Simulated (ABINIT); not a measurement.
# SiC (Moissanite 3C) (F-43m) in ABINIT: settings compared

Aim: see how the results for SiC (Moissanite 3C) move with the level of theory and the settings. Levels: r2SCAN, HCTH407. Tasks: band structure.

Everything below comes from runs of ABINIT 10.8.3 (patched build). Logs are shortened: lines on timing, memory, paths and dates and some standing lists are left out, and cuts for length are marked. The log counts tension as positive stress, the text compression.

**What was measured.**

From “Insight into the structural, elastic and electronic properties of a new orthorhombic 6O-SiC polytype”, 2020, pmc:7200658, for a bulk crystal of SiC: band gap 2.4 eV (indirect).

How close the calculation comes is told below.

## Step 1: The crystal as given

Symmetry: F-43m, No. 216, cubic system. Conventional cell: a = 4.358 Å, b = 4.358 Å, c = 4.358 Å, α = 90.00°, β = 90.00°, γ = 90.00°. Around Si (site symmetry -43m) lie 4 C at 1.89 Å. Around C (site symmetry -43m) lie 4 Si at 1.89 Å.

## Step 2: Band structure, r2SCAN

The input, run.abi:

```
# Datasets: ground state, then fixed potential
ndtset 2

# Pseudopotentials
pp_dirpath "./"
pseudos "Si_ONCV_PBE-1.2.upf, C_ONCV_PBE-1.2.upf"

# Structure
acell 3*1.0 Angstrom
rprim
     0.0000000000     2.1790000000     2.1790000000
     2.1790000000     0.0000000000     2.1790000000
     2.1790000000     2.1790000000     0.0000000000
ntypat 2
znucl 14 6
natom 2
typat 1 2
xred
     0.0000000000     0.0000000000     0.0000000000
     0.7500000000     0.7500000000     0.7500000000

# Plane-wave basis
ecut 49.0

# Exchange and correlation
ixc -497498
usekden 1

# Bands and occupations
occopt 3
tsmear 0.05 eV

# SCF cycle
nstep 100

# Output
iomode 3
prtwf 0
prteig 0
prtebands 0
prtden1 1
prtkden1 1
prtvha1 1
prtvclmb1 1
prtpot1 1
prtelf1 1

# Dataset 1
kptopt1 1
ngkpt1 10 10 10
nshiftk1 1
shiftk1 0.0 0.0 0.0
nband1 8
tolvrs1 1.0e-9

# Dataset 2: bands along G-X-W-K-G-L-U-W-L-K
iscf2 -2
getden2 1
getkden2 1
nband2 12
nbdbuf2 2
tolwfr2 1.0e-12
kptopt2 -9
ndivsm2 8
prteig2 1
kptbounds2
     0.0000000000     0.0000000000     0.0000000000
     0.5000000000     0.0000000000     0.5000000000
     0.5000000000     0.2500000000     0.7500000000
     0.3750000000     0.3750000000     0.7500000000
     0.0000000000     0.0000000000     0.0000000000
     0.5000000000     0.5000000000     0.5000000000
     0.6250000000     0.2500000000     0.6250000000
     0.5000000000     0.2500000000     0.7500000000
     0.5000000000     0.5000000000     0.5000000000
     0.3750000000     0.3750000000     0.7500000000
```

Potentials or basis: SG15 NC PBE v1.2.

Command:

```console
$ abinit run.abi > log 2>&1
```

run.abo:

```text
.Version 10.8.3 of ABINIT
 DATASET    1 : space group F-4 3 m (#216); Bravais cF (face-center cubic)
================================================================================
 Values of the parameters that define the memory need for DATASET  1.
     intxc =       0    ionmov =       0      iscf =       7    lmnmax =       4
     lnmax =       4     mgfft =      40  mpssoang =       2    mqgrid =    3001
     natom =       2  nloc_mem =       1    nspden =       1   nspinor =       1
    nsppol =       1      nsym =      24    n1xccc =       0    ntypat =       2
    occopt =       3   xclevel =       2
       mpw =        2301          nfft =       64000          nkpt =          47
================================================================================
================================================================================

 DATASET    2 : space group F-4 3 m (#216); Bravais cF (face-center cubic)
================================================================================
 Values of the parameters that define the memory need for DATASET  2.
     intxc =       0    ionmov =       0      iscf =      -2    lmnmax =       4
     lnmax =       4     mgfft =      40  mpssoang =       2    mqgrid =    3001
     natom =       2  nloc_mem =       1    nspden =       1   nspinor =       1
    nsppol =       1      nsym =      24    n1xccc =       0    ntypat =       2
    occopt =       3   xclevel =       2
       mpw =        2305          nfft =       64000          nkpt =         139
================================================================================
================================================================================

--------------------------------------------------------------------------------
------------- Echo of variables that govern the present computation ------------
--------------------------------------------------------------------------------
 -outvars: echo values of preprocessed input variables --------
            acell      1.8897261259E+00  1.8897261259E+00  1.8897261259E+00 Bohr
              amu      2.80855000E+01  1.20110000E+01
             ecut      4.90000000E+01 Hartree
           getden1          0
           getden2          1
          getkden1          0
          getkden2          1
             iscf1          7
             iscf2         -2
                       outvar_i_n : Printing only first  50 k-points.
              ixc     -497498
           jdtset        1    2
                       outvar_i_n : Printing only first  50 k-points.
           kptopt1          1
           kptopt2         -9
         kptrlatt       10    0    0      0   10    0      0    0   10
          kptrlen1     5.82332589E+01
          kptrlen2     3.00000000E+01
            natom           2
            nband1          8
            nband2         12
           nbdbuf1          0
           nbdbuf2          2
           ndtset           2
           ndivsm1          0
           ndivsm2          8
            ngfft          40      40      40
             nkpt1         47
             nkpt2        139
            nstep         100
             nsym          24
           ntypat           2
           occopt           3
        prtebands           0
           prteig1          0
           prteig2          1
           prtelf1          1
           prtelf2          0
          prtkden           1
           prtpot1          1
           prtpot2          0
         prtvclmb1          1
         prtvclmb2          0
           prtvha1          1
           prtvha2          0
            prtwf           0
            rprim      0.0000000000E+00  2.1790000000E+00  2.1790000000E+00
                       2.1790000000E+00  0.0000000000E+00  2.1790000000E+00
                       2.1790000000E+00  2.1790000000E+00  0.0000000000E+00
           shiftk1     0.00000000E+00  0.00000000E+00  0.00000000E+00
[... 226 lines left out ...]
 -2.3956E-01  3.6017E-01  3.6017E-01  3.6017E-01  6.0220E-01  6.4729E-01
  6.4729E-01  6.4729E-01  9.2264E-01  9.2264E-01  1.0054E+00  1.0381E+00
 Non-SCF case, kpt    2 (  0.02174  0.00000  0.02174), residuals and eigenvalues=
  3.45E-13  2.98E-13  5.17E-13  3.12E-13  6.53E-13  9.40E-13  3.18E-13  2.09E-13
  3.10E-13  2.38E-13  3.85E-11  1.65E-05
 -2.3909E-01  3.5856E-01  3.5920E-01  3.5920E-01  6.0372E-01  6.4600E-01
  6.4871E-01  6.4871E-01  9.1529E-01  9.2319E-01  1.0066E+00  1.0391E+00
 Non-SCF case, kpt    3 (  0.04348  0.00000  0.04348), residuals and eigenvalues=
  2.75E-13  9.46E-13  1.96E-13  8.89E-13  4.03E-13  1.05E-13  3.01E-13  5.86E-13
  4.81E-13  5.04E-13  2.23E-09  2.74E-06
 -2.3767E-01  3.5387E-01  3.5637E-01  3.5637E-01  6.0803E-01  6.4228E-01
[... 667 lines left out ...]
  5.11E-13  6.27E-13  9.41E-13  3.35E-13  4.50E-13  7.03E-13  3.73E-13  5.91E-13
  2.84E-13  2.53E-13  1.31E-07  6.32E-06
 -5.9755E-02  8.0329E-02  1.5246E-01  2.6716E-01  5.0308E-01  6.9544E-01
  8.0317E-01  8.2248E-01  8.7763E-01  9.6525E-01  1.2053E+00  1.2499E+00
 Non-SCF case, kpt  138 (  0.38393  0.38393  0.73214), residuals and eigenvalues=
  2.85E-13  3.41E-13  3.54E-13  2.93E-13  8.06E-13  1.44E-13  3.48E-13  3.17E-13
  9.83E-13  3.07E-13  1.11E-07  4.76E-06
 -5.5346E-02  8.1181E-02  1.4795E-01  2.6315E-01  4.9591E-01  6.8192E-01
  8.1749E-01  8.3934E-01  8.7319E-01  9.7092E-01  1.2105E+00  1.2716E+00
 Non-SCF case, kpt  139 (  0.37500  0.37500  0.75000), residuals and eigenvalues=
  8.50E-13  3.00E-13  8.55E-13  7.48E-13  1.67E-13  4.56E-13  3.97E-13  3.32E-13
  3.03E-13  6.10E-13  2.61E-07  1.13E-04
 -5.2665E-02  7.9727E-02  1.4935E-01  2.5972E-01  4.8980E-01  6.6735E-01
  8.2856E-01  8.5228E-01  8.7332E-01  9.8122E-01  1.2109E+00  1.2892E+00

Result for kinetic energy density :

--------------------------------------------------------------------------------
 Total kinetic energy density [Ha/Bohr^3]
)     Maximum=    2.4778E+00  at reduced coord.    0.7500    0.7500    0.7500
)     Minimum=    6.1782E-03  at reduced coord.    0.2500    0.2500    0.2500
   Integrated=    5.8399E+00
--------------------------------------------------------------------------------

--- !ResultsGS
iteration_state: {dtset: 2, }
comment   : Summary of ground state results
lattice_vectors:
- [  0.0000000,   4.1177132,   4.1177132, ]
- [  4.1177132,   0.0000000,   4.1177132, ]
- [  4.1177132,   4.1177132,   0.0000000, ]
lattice_lengths: [   5.82333,    5.82333,    5.82333, ]
lattice_angles: [ 60.000,  60.000,  60.000, ] # degrees, (23, 13, 12)
lattice_volume:   1.3963629E+02
convergence: {deltae:  0.000E+00, res2:  0.000E+00, residm:  9.990E-13, diffor:  0.000E+00, }
etotal    :  -9.65314368E+00
entropy   :   0.00000000E+00
fermie    :   3.92446612E-01
cartesian_stress_tensor: null
pressure_GPa: null
xred      :
- [  0.0000E+00,   0.0000E+00,   0.0000E+00, Si]
- [  7.5000E-01,   7.5000E-01,   7.5000E-01,  C]
cartesian_forces: null
force_length_stats: {min: null, max: null, mean: null, }
...

 Integrated electronic density in atomic spheres:
 ------------------------------------------------
 Atom  Sphere_radius  Integrated_density
    1        2.00000          1.94807616
    2        2.00000          4.27747049
================================================================================

 ----iterations are completed or convergence reached----

 Mean square residual over all n,k,spin=   47.148E-14; max=  99.897E-14
 reduced coordinates (array xred) for    2 atoms
       0.000000000000      0.000000000000      0.000000000000
       0.750000000000      0.750000000000      0.750000000000

 cartesian coordinates (angstrom) at end:
    1      0.00000000000000     0.00000000000000     0.00000000000000
    2      3.26850000000000     3.26850000000000     3.26850000000000
 length scales=  1.889726125908  1.889726125908  1.889726125908 bohr
              =  1.000000000000  1.000000000000  1.000000000000 angstroms
 Eigenvalues (hartree) for nkpt= 139  k points:
 kpt#   1, nband= 12, wtk=  1.00000, kpt=  0.0000  0.0000  0.0000 (reduced coord)
  -0.23956    0.36017    0.36017    0.36017    0.60220    0.64729    0.64729    0.64729
   0.92264    0.92264    1.00540    1.03815
 kpt#   2, nband= 12, wtk=  1.00000, kpt=  0.0217  0.0000  0.0217 (reduced coord)
  -0.23909    0.35856    0.35920    0.35920    0.60372    0.64600    0.64871    0.64871
   0.91529    0.92319    1.00662    1.03914
 kpt#   3, nband= 12, wtk=  1.00000, kpt=  0.0435  0.0000  0.0435 (reduced coord)
  -0.23767    0.35387    0.35637    0.35637    0.60803    0.64228    0.65291    0.65291
   0.89693    0.92482    1.01155    1.04192
 kpt#   4, nband= 12, wtk=  1.00000, kpt=  0.0652  0.0000  0.0652 (reduced coord)
  -0.23532    0.34646    0.35187    0.35187    0.61415    0.63679    0.65968    0.65968
   0.87344    0.92754    1.02069    1.04662
 kpt#   5, nband= 12, wtk=  1.00000, kpt=  0.0870  0.0000  0.0870 (reduced coord)
  -0.23204    0.33680    0.34598    0.34598    0.61850    0.63258    0.66871    0.66871
   0.84867    0.93134    1.03352    1.05320
 kpt#   6, nband= 12, wtk=  1.00000, kpt=  0.1087  0.0000  0.1087 (reduced coord)
  -0.22783    0.32536    0.33900    0.33900    0.61328    0.63664    0.67968    0.67968
[... 386 lines left out ...]
  -0.07102    0.07150    0.17659    0.27670    0.52053    0.71060    0.76818    0.79649
   0.88977    0.96538    1.16551    1.22356
 kpt# 136, nband= 12, wtk=  1.00000, kpt=  0.4018  0.4018  0.6964 (reduced coord)
  -0.06516    0.07678    0.16254    0.27171    0.51130    0.70604    0.78639    0.80701
   0.88331    0.96367    1.19027    1.23290
 kpt# 137, nband= 12, wtk=  1.00000, kpt=  0.3929  0.3929  0.7143 (reduced coord)
  -0.05975    0.08033    0.15246    0.26716    0.50308    0.69544    0.80317    0.82248
   0.87763    0.96525    1.20530    1.24987
 kpt# 138, nband= 12, wtk=  1.00000, kpt=  0.3839  0.3839  0.7321 (reduced coord)
  -0.05535    0.08118    0.14795    0.26315    0.49591    0.68192    0.81749    0.83934
   0.87319    0.97092    1.21055    1.27157
 kpt# 139, nband= 12, wtk=  1.00000, kpt=  0.3750  0.3750  0.7500 (reduced coord)
  -0.05266    0.07973    0.14935    0.25972    0.48980    0.66735    0.82856    0.85228
   0.87332    0.98122    1.21093    1.28923

== END DATASET(S) ==============================================================
================================================================================

 -outvars: echo values of variables after computation  --------
            acell      1.8897261259E+00  1.8897261259E+00  1.8897261259E+00 Bohr
           etotal1    -9.6531436834E+00
            fcart1     0.0000000000E+00  0.0000000000E+00  0.0000000000E+00
                       0.0000000000E+00  0.0000000000E+00  0.0000000000E+00
            rprim      0.0000000000E+00  2.1790000000E+00  2.1790000000E+00
                       2.1790000000E+00  0.0000000000E+00  2.1790000000E+00
                       2.1790000000E+00  2.1790000000E+00  0.0000000000E+00
           strten1    -4.0678802009E-05 -4.0678802009E-05 -4.0678802009E-05
                       0.0000000000E+00  0.0000000000E+00  0.0000000000E+00
           xangst      0.0000000000E+00  0.0000000000E+00  0.0000000000E+00
                       3.2685000000E+00  3.2685000000E+00  3.2685000000E+00
             xred      0.0000000000E+00  0.0000000000E+00  0.0000000000E+00
                       7.5000000000E-01  7.5000000000E-01  7.5000000000E-01
 Calculation completed.
```

It took 5.3 min on 1 thread of Arm Neoverse V1, shared host; peak memory 0.13 GiB.

What came out:

```yaml
Free_energy: -262.6754 eV
Pressure: 1.2 GPa
Band_gap_on_the_k_mesh: 1.72 eV, indirect (least direct gap 5.08 eV)
Band_gap_along_the_path: 1.72 eV, indirect (least direct gap 5.08 eV)
Valence_electrons_inside_the_program's_atomic_spheres: Si 1.95; C 4.28
```

Levels at the corners of the path, in eV from the valence-band top:
| point | band 1 | band 2 | band 3 | band 4 | band 5 | band 6 | band 7 | band 8 |
| --- | --- | --- | --- | --- | --- | --- | --- | --- |
| Γ | -16.32 | 0.00 | 0.00 | 0.00 | 6.59 | 7.81 | 7.81 | 7.81 |
| X | -11.22 | -8.17 | -3.35 | -3.35 | 1.72 | 4.73 | 15.16 | 15.16 |
| W | -11.01 | -7.38 | -5.19 | -4.83 | 5.76 | 10.10 | 10.10 | 10.46 |
| K | -11.23 | -7.63 | -5.74 | -2.73 | 3.53 | 8.36 | 12.75 | 13.39 |
| Γ | -16.32 | 0.00 | 0.00 | 0.00 | 6.59 | 7.81 | 7.81 | 7.81 |
| L | -12.70 | -8.89 | -1.12 | -1.12 | 5.81 | 7.77 | 7.77 | 10.97 |
| U | -11.23 | -7.63 | -5.74 | -2.73 | 3.53 | 8.36 | 12.75 | 13.39 |
| W | -11.01 | -7.38 | -5.19 | -4.83 | 5.76 | 10.10 | 10.10 | 10.46 |
| L | -12.70 | -8.89 | -1.12 | -1.12 | 5.81 | 7.77 | 7.77 | 10.97 |
| K | -11.23 | -7.63 | -5.74 | -2.73 | 3.53 | 8.36 | 12.75 | 13.39 |

Caveat: the potentials were made for another functional, which shifts forces and pressure. r2SCAN opens gaps a little over a GGA but as a rule still falls short of measured ones.

[end of part 1 of 2]
